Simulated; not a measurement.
Property card for ScCo$_{2}$

Level of theory: DFT PBE, scalar-relativistic, plane waves, PAW.

Cutoff 420 eV; k points 10×10×10 on the computed 6-atom cell (Γ-centred); Gaussian smearing, width 0.10 eV; collinear spin from starting moments -0.26 -0.26 1.24 1.24 1.24 1.24 μB.

The structure is relaxed at this level of theory with its symmetry kept. Whether it is the stable form of this composition wasn't checked.

```
Sc Co
1.0
     0.00000    3.44729    3.44729
     3.44729    0.00000    3.44729
     3.44729    3.44729    0.00000
Sc Co
2 4
Direct
  0.50000 0.50000 0.50000
  0.75000 0.75000 0.75000
  0.12500 0.12500 0.12500
  0.62500 0.12500 0.12500
  0.12500 0.12500 0.62500
  0.12500 0.62500 0.12500
```

```
Space group                                                       : Fd-3m (No. 227)
Volume per atom                                                   : 13.66 Å³
Formation energy from the elements' standard states (uncorrected) : -0.355 eV/atom
Kohn–Sham band gap                                                : none (metal)
Density of states at the Fermi level                              : 5.25 states/eV per cell
Löwdin character within 0.5 eV of the Fermi level                 : Co 3d 77 %, Sc 3d 13 %
Bader charges (e)                                                 : Sc (2 in the cell) 1.39, Co (4 in the cell) -0.69
Total moment                                                      : 3.55 μB per cell
Site moments (μB; atoms counted from 1 over the whole cell)       : Sc (atom 1) -0.24, Sc (atom 2) -0.24, Co (atom 3) 1.13, Co (atom 4) 1.13, Co (atom 5) 1.13, Co (atom 6) 1.13
```

Only this magnetic start was tried.

Cost: 1 run of about 2.3 core-minutes, on Arm Neoverse V1 (shared hosts).